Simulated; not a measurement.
# PbI2: 30 steps of 1.5 fs from 800 K

These are results of an electronic-structure code, DFT, r2SCAN, all-electron LAPW, scalar-relativistic, not measurements.

Command: `dft run input.yaml --threads 2 --pin off --max-ram 6144MiB --backend cpu --events-out ev --progress --plain --runs-dir out` The run took 12 min on 2 threads of Arm Neoverse V1, with other jobs on the host, peak memory 0.65 GiB.

```yaml
crystal:
  lattice:
    - [4.555, 0.0, 0.0]
    - [-2.2775, 3.9447457142, 0.0]
    - [0.0, 0.0, 6.977]
  atoms:
    - { symbol: Pb, position: [0.0, 0.0, 0.0] }
    - { symbol: I, position: [0.3333333333, 0.6666666667, 0.265] }
    - { symbol: I, position: [0.6666666667, 0.3333333333, 0.735] }
kpoints:
  mp_grid: { grid: [5, 5, 3] }
scf:
  occupations: { method: fermi_dirac, width: 0.08 }
hamiltonian:
  xc: r2scan
  pseudopotentials: { kind: all_electron, lapw: { basis_error: 0.001 } }
output:
  forces: true
  stress: true
md:
  timestep: 1.5
  n_steps: 30
  ensemble: nve
  temperature: 800
  initial_velocities: maxwell_boltzmann
  seed: 928372
```

No spin–orbit coupling, which matters for the heavy atoms here.

The geometry is COD entry 9009114, unchecked; take it as a test cell.

Each frame lists Cartesian positions (Å) and forces (eV/Å). Free energies count from the first step, -955472.5558 eV.

Step 0 (t = 0.0 fs): E = 0.0 meV, T = 800 K, conserved energy 0.0 meV

```
Pb    0.0000    0.0000    0.0000     0.000   0.000   0.000
I     0.0000    2.6298    1.8489     0.000   0.000   0.125
I     2.2775    1.3149    5.1281     0.000   0.000  -0.125
```

Step 1 (t = 1.5 fs): E = +0.3 meV, T = 799 K, conserved energy 0.0 meV

```
Pb    0.0004   -0.0024   -0.0040    -0.001   0.007   0.041
I    -0.0019    2.6319    1.8515     0.005  -0.004   0.107
I     2.2788    1.3167    5.1320    -0.004  -0.003  -0.148
```

Step 2 (t = 3.0 fs): E = +1.0 meV, T = 796 K, conserved energy 0.0 meV

```
Pb    0.0008   -0.0048   -0.0080    -0.002   0.015   0.081
I    -0.0039    2.6340    1.8541     0.011  -0.008   0.090
I     2.2801    1.3186    5.1359    -0.009  -0.007  -0.172
```

Step 3 (t = 4.5 fs): E = +2.0 meV, T = 792 K, conserved energy 0.0 meV

```
Pb    0.0012   -0.0072   -0.0119    -0.003   0.022   0.122
I    -0.0058    2.6361    1.8568     0.016  -0.011   0.073
I     2.2813    1.3204    5.1397    -0.013  -0.011  -0.195
```

Step 4 (t = 6.0 fs): E = +3.4 meV, T = 787 K, conserved energy 0.0 meV

```
Pb    0.0016   -0.0096   -0.0159    -0.004   0.030   0.163
I    -0.0077    2.6382    1.8594     0.021  -0.014   0.056
I     2.2826    1.3222    5.1435    -0.017  -0.015  -0.219
```

Step 5 (t = 7.5 fs): E = +5.1 meV, T = 780 K, conserved energy 0.0 meV

```
Pb    0.0020   -0.0120   -0.0198    -0.005   0.037   0.203
I    -0.0097    2.6403    1.8621     0.026  -0.017   0.040
I     2.2839    1.3240    5.1473    -0.022  -0.020  -0.243
```

Step 6 (t = 9.0 fs): E = +7.1 meV, T = 773 K, conserved energy 0.0 meV

```
Pb    0.0024   -0.0144   -0.0238    -0.005   0.045   0.243
I    -0.0116    2.6424    1.8648     0.031  -0.020   0.023
I     2.2851    1.3258    5.1510    -0.026  -0.025  -0.266
```

Step 7 (t = 10.5 fs): E = +9.4 meV, T = 764 K, conserved energy 0.0 meV

```
Pb    0.0028   -0.0168   -0.0277    -0.005   0.052   0.283
I    -0.0135    2.6445    1.8675     0.036  -0.022   0.007
I     2.2864    1.3276    5.1547    -0.031  -0.031  -0.290
```

Step 8 (t = 12.0 fs): E = +12.0 meV, T = 754 K, conserved energy 0.0 meV

```
Pb    0.0032   -0.0191   -0.0315    -0.006   0.060   0.323
I    -0.0154    2.6466    1.8701     0.041  -0.024  -0.009
I     2.2876    1.3294    5.1583    -0.035  -0.036  -0.314
```

Step 9 (t = 13.5 fs): E = +15.0 meV, T = 742 K, conserved energy 0.0 meV

```
Pb    0.0036   -0.0215   -0.0354    -0.006   0.068   0.362
I    -0.0173    2.6487    1.8728     0.046  -0.026  -0.025
I     2.2889    1.3312    5.1619    -0.040  -0.042  -0.337
```

Step 10 (t = 15.0 fs): E = +18.2 meV, T = 730 K, conserved energy 0.0 meV

```
Pb    0.0040   -0.0239   -0.0392    -0.006   0.076   0.401
I    -0.0192    2.6507    1.8755     0.051  -0.028  -0.040
I     2.2901    1.3330    5.1655    -0.045  -0.049  -0.361
```

Step 11 (t = 16.5 fs): E = +21.7 meV, T = 716 K, conserved energy 0.0 meV

```
Pb    0.0044   -0.0262   -0.0429    -0.006   0.085   0.440
I    -0.0211    2.6528    1.8781     0.055  -0.029  -0.056
I     2.2914    1.3348    5.1689    -0.049  -0.056  -0.384
```

Step 12 (t = 18.0 fs): E = +25.4 meV, T = 702 K, conserved energy 0.0 meV

```
Pb    0.0048   -0.0286   -0.0466    -0.006   0.093   0.478
I    -0.0230    2.6549    1.8808     0.059  -0.030  -0.071
I     2.2926    1.3366    5.1723    -0.054  -0.063  -0.408
```

Step 13 (t = 19.5 fs): E = +29.4 meV, T = 686 K, conserved energy 0.0 meV

```
Pb    0.0052   -0.0309   -0.0503    -0.006   0.102   0.516
I    -0.0248    2.6569    1.8834     0.064  -0.032  -0.085
I     2.2938    1.3383    5.1756    -0.058  -0.070  -0.431
```

Step 14 (t = 21.0 fs): E = +33.6 meV, T = 670 K, conserved energy 0.0 meV

```
Pb    0.0056   -0.0333   -0.0539    -0.005   0.110   0.553
I    -0.0267    2.6590    1.8861     0.068  -0.033  -0.100
I     2.2950    1.3401    5.1789    -0.063  -0.078  -0.453
```

Step 15 (t = 22.5 fs): E = +38.1 meV, T = 652 K, conserved energy 0.0 meV

```
Pb    0.0060   -0.0356   -0.0574    -0.005   0.119   0.590
I    -0.0285    2.6610    1.8887     0.072  -0.033  -0.114
I     2.2962    1.3418    5.1821    -0.067  -0.086  -0.476
```

Step 16 (t = 24.0 fs): E = +42.8 meV, T = 634 K, conserved energy 0.0 meV

```
Pb    0.0064   -0.0379   -0.0609    -0.004   0.128   0.626
I    -0.0304    2.6631    1.8913     0.076  -0.034  -0.128
I     2.2974    1.3435    5.1852    -0.072  -0.094  -0.498
```

Step 17 (t = 25.5 fs): E = +47.6 meV, T = 616 K, conserved energy 0.0 meV

```
Pb    0.0068   -0.0402   -0.0643    -0.004   0.138   0.661
I    -0.0322    2.6651    1.8938     0.080  -0.035  -0.141
I     2.2986    1.3452    5.1882    -0.076  -0.103  -0.520
```

Step 18 (t = 27.0 fs): E = +52.6 meV, T = 596 K, conserved energy 0.0 meV

```
Pb    0.0072   -0.0425   -0.0677    -0.003   0.147   0.696
I    -0.0340    2.6672    1.8964     0.083  -0.035  -0.154
I     2.2997    1.3469    5.1911    -0.080  -0.112  -0.542
```

Step 19 (t = 28.5 fs): E = +57.8 meV, T = 576 K, conserved energy 0.0 meV

```
Pb    0.0076   -0.0447   -0.0709    -0.002   0.156   0.730
I    -0.0358    2.6692    1.8989     0.087  -0.036  -0.167
I     2.3009    1.3486    5.1939    -0.085  -0.121  -0.563
```

Step 20 (t = 30.0 fs): E = +63.1 meV, T = 556 K, conserved energy 0.0 meV

```
Pb    0.0080   -0.0470   -0.0741    -0.002   0.166   0.763
I    -0.0376    2.6712    1.9014     0.091  -0.036  -0.180
I     2.3020    1.3502    5.1967    -0.089  -0.130  -0.583
```

Step 21 (t = 31.5 fs): E = +68.5 meV, T = 535 K, conserved energy 0.0 meV

```
Pb    0.0084   -0.0492   -0.0773    -0.001   0.176   0.796
I    -0.0393    2.6732    1.9039     0.094  -0.036  -0.192
I     2.3031    1.3518    5.1993    -0.093  -0.140  -0.604
```

Step 22 (t = 33.0 fs): E = +73.9 meV, T = 514 K, conserved energy 0.0 meV

```
Pb    0.0088   -0.0514   -0.0803     0.000   0.186   0.827
I    -0.0411    2.6752    1.9063     0.098  -0.036  -0.204
I     2.3042    1.3534    5.2018    -0.097  -0.150  -0.623
```

Step 23 (t = 34.5 fs): E = +79.5 meV, T = 492 K, conserved energy 0.0 meV

```
Pb    0.0092   -0.0536   -0.0832     0.001   0.196   0.858
I    -0.0428    2.6772    1.9087     0.101  -0.036  -0.215
I     2.3053    1.3550    5.2042    -0.101  -0.160  -0.643
```

Step 24 (t = 36.0 fs): E = +85.0 meV, T = 471 K, conserved energy 0.0 meV

```
Pb    0.0096   -0.0558   -0.0861     0.001   0.206   0.888
I    -0.0445    2.6792    1.9110     0.104  -0.036  -0.227
I     2.3064    1.3566    5.2066    -0.105  -0.170  -0.661
```

Step 25 (t = 37.5 fs): E = +90.6 meV, T = 449 K, conserved energy 0.0 meV

```
Pb    0.0100   -0.0579   -0.0889     0.002   0.216   0.917
I    -0.0462    2.6812    1.9134     0.107  -0.036  -0.237
I     2.3074    1.3581    5.2088    -0.109  -0.180  -0.679
```

Step 26 (t = 39.0 fs): E = +96.2 meV, T = 428 K, conserved energy 0.0 meV

```
Pb    0.0104   -0.0600   -0.0915     0.003   0.226   0.945
I    -0.0479    2.6832    1.9156     0.110  -0.036  -0.248
I     2.3084    1.3596    5.2108    -0.113  -0.190  -0.697
```

Step 27 (t = 40.5 fs): E = +101.8 meV, T = 406 K, conserved energy 0.0 meV

```
Pb    0.0108   -0.0621   -0.0941     0.004   0.236   0.971
I    -0.0495    2.6852    1.9179     0.113  -0.036  -0.258
I     2.3094    1.3610    5.2128    -0.117  -0.200  -0.714
```

Step 28 (t = 42.0 fs): E = +107.3 meV, T = 385 K, conserved energy 0.0 meV

```
Pb    0.0112   -0.0642   -0.0966     0.005   0.247   0.997
I    -0.0512    2.6871    1.9200     0.116  -0.036  -0.268
I     2.3104    1.3624    5.2146    -0.121  -0.210  -0.730
```

Step 29 (t = 43.5 fs): E = +112.7 meV, T = 364 K, conserved energy 0.0 meV

```
Pb    0.0116   -0.0663   -0.0989     0.005   0.257   1.022
I    -0.0528    2.6891    1.9222     0.119  -0.036  -0.277
I     2.3114    1.3638    5.2164    -0.124  -0.221  -0.745
```

Step 30 (t = 45.0 fs): E = +118.0 meV, T = 343 K, conserved energy 0.0 meV

```
Pb    0.0120   -0.0683   -0.1012     0.006   0.267   1.046
I    -0.0544    2.6911    1.9243     0.122  -0.036  -0.286
I     2.3123    1.3652    5.2179    -0.128  -0.231  -0.760
```

(1) What is the mean temperature over the last 16 frames?

Results:

(1) 501 K; so short a run of so small a cell isn't equilibrated.
